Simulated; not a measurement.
## Sb: the change of pressure and energy less free atoms with volume per atom

All results are calculated. Periodic Kohn-Sham DFT of a crystal at fixed atoms; pressure and stress are positive in compression; the energy is the free energy less that of spherical unpolarised free atoms; site moments are those in the method's own spheres, positive along +z.

Cell of the first row (space group Pm-3m, No. 221):
```
Sb
1.0
      3.0443     0.0000     0.0000
      0.0000     3.0443     0.0000
      0.0000     0.0000     3.0443
Sb
1
Direct
  0.00000 0.00000 0.00000
```

Settings of every row: method all-electron LAPW; functional PBE; relativity scalar; k mesh 13x13x13; filling fermi-dirac; smearing width 0.05 eV; basis error target 1 meV/atom; nucleus gaussian.

Atom start moment: 0 on all atoms.

Limits: no spin-orbit coupling on heavy atoms; the cell comes from a prototype or a list of computed structures and needn't be the stable phase.

```
row  volume per atom (Å³)  pressure (GPa)  energy less free atoms (eV/atom)
  1                28.213           4.027                           -4.0716
  2                29.661           0.666                           -4.0921
  3                29.677           0.634                           -4.0921
  4                30.292               ?                                 ?
  5                30.608          -1.062                           -4.0907
  6                30.923          -1.569                           -4.0881
  7                31.554          -2.496                           -4.0801
  8                31.798          -2.824                            -4.076
  9                32.186          -3.317                           -4.0686
 10                32.501          -3.693                           -4.0616
 11                33.448          -4.695                           -4.0368
```

Question: what pressure and energy less free atoms should row 4 give?

Worked fit of pressure. Take u = (V_r/V)^(2/3) − 1 with V_r = 31.238 Å³ an atom, which is twice the finite (Eulerian) strain; such expansions in the strain, on which the Birch-Murnaghan equation of state is built, carry the rest volume and the bulk modulus. The shown rows have u = 0.07026, 0.03514, 0.03477, 0.01368, 0.00678, -0.00669, -0.01178, -0.01973, -0.02608, -0.04455. Least squares give pressure = −2.0454 + 68.777 × u + 225.29 × u² + 369.3 × u³ GPa; a parabola predicts inner rows, each left out in turn, worse (root mean square 0.016 against 0.00071 GPa). The rows lie off it by 0.000, 0.000, 0.000, -0.001, 0.000, 0.000, 0.001, 0.001, -0.001, 0.000. The pressure vanishes at u = 0.0272, or V = 30.01 Å³ an atom, and there the bulk modulus at fixed shape and fractions is B = −V dP/dV = (2/3)(1 + u) dP/du = 56.1 GPa. The withheld row has u = 0.02071, so the fit gives −2.0454 + 68.777 × (0.02071) + 225.29 × (0.02071)² + 369.3 × (0.02071)³ = -0.521 GPa.

The calculation gave -0.522 GPa. The fit lies 0.001 GPa (0.011 % of the column's range) above it, one unit of the last digit.

Worked fit of energy less free atoms. Take u = (V_r/V)^(2/3) − 1 with V_r = 31.238 Å³ an atom, which is twice the finite (Eulerian) strain; such expansions in the strain, on which the Birch-Murnaghan equation of state is built, carry the rest volume and the bulk modulus. The shown rows have u = 0.07026, 0.03514, 0.03477, 0.01368, 0.00678, -0.00669, -0.01178, -0.01973, -0.02608, -0.04455. Least squares give energy less free atoms = −4.08456 − 0.5996 × u + 10.821 × u² + 4.79 × u³ eV/atom; a parabola predicts inner rows, each left out in turn, worse (root mean square 0.00021 against 4.7e-05 eV/atom). All shown rows lie on it to the printed digit. Its lowest point lies at u = 0.0272, or V = 30 Å³ an atom, and the curvature there gives the bulk modulus at fixed shape and fractions, B = (4/9)(1 + u)² E″(u)/V = 56.2 GPa. The withheld row has u = 0.02071, so the fit gives −4.08456 − 0.5996 × (0.02071) + 10.821 × (0.02071)² + 4.79 × (0.02071)³ = -4.0923 eV/atom.

The calculation gave -4.0923 eV/atom. The fit meets it to the printed digit.

Timing: 11 timed runs behind this took 3 to 8.9 s of wall time each (median 3.6 s), on one thread of Intel Xeon 6975P-C (Granite Rapids), where recorded. Launch command of the longest: `dft run input.yaml --threads 1 --pin off --max-ram 2048MiB --backend cpu --events-out ev --progress --plain --runs-dir out`. Some hosts were shared, so the times are rough. The program was a development build.
